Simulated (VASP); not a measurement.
The system is GaP.

```
Ga P
1.0
     3.84172    0.00000    0.00000
    -1.92086    3.32703    0.00000
     0.00000    0.00000    6.33293
Ga P
2 2
Direct
  0.33333 0.66667 0.00005
  0.66667 0.33333 0.50005
  0.33333 0.66667 0.37395
  0.66667 0.33333 0.87395
```

Measurements of this composition are mostly on another form, of space group No. 216.

Base run:

```yaml
Program: VASP 6.6.1
Functional: MS2
Potentials_or_basis: VASP PAW PBE potentials, release 64 (Ga_d, P)
Cutoff: 520 eV
k_mesh: 8 × 8 × 4
Occupations: fermi-dirac, width 0.05 eV
Spin: no spin polarisation
```

Its results: band gap on the k mesh 1.81 eV, direct; pressure -0.8 GPa; largest force 0.010 eV/Å.

Question: The run is repeated on the same cell with these changes: functional from MS2 to revTPSS; further incar settings from ALGO = Normal; EDIFF = 1e-06; NBANDS = 26 to ALGO = Normal; EDIFF = 1e-06. What comes out?

Answer: Band gap on the k mesh 1.44 eV, direct; pressure 0.2 GPa; largest force 0.003 eV/Å.

Caveats: the PAW data sets were made with another functional, which shifts forces and pressure a little.

Wall times with 4 atoms in the input: MS2 band structure, 7.8 min; revTPSS band structure, 8.1 min. They ran on one MPI rank of AMD EPYC 9R45 (Zen 5). Launch command: `mpirun -np 1 vasp_std > vasp.out`. Each time covers all that its run computed. The hosts were shared with other jobs, which can slow a run.
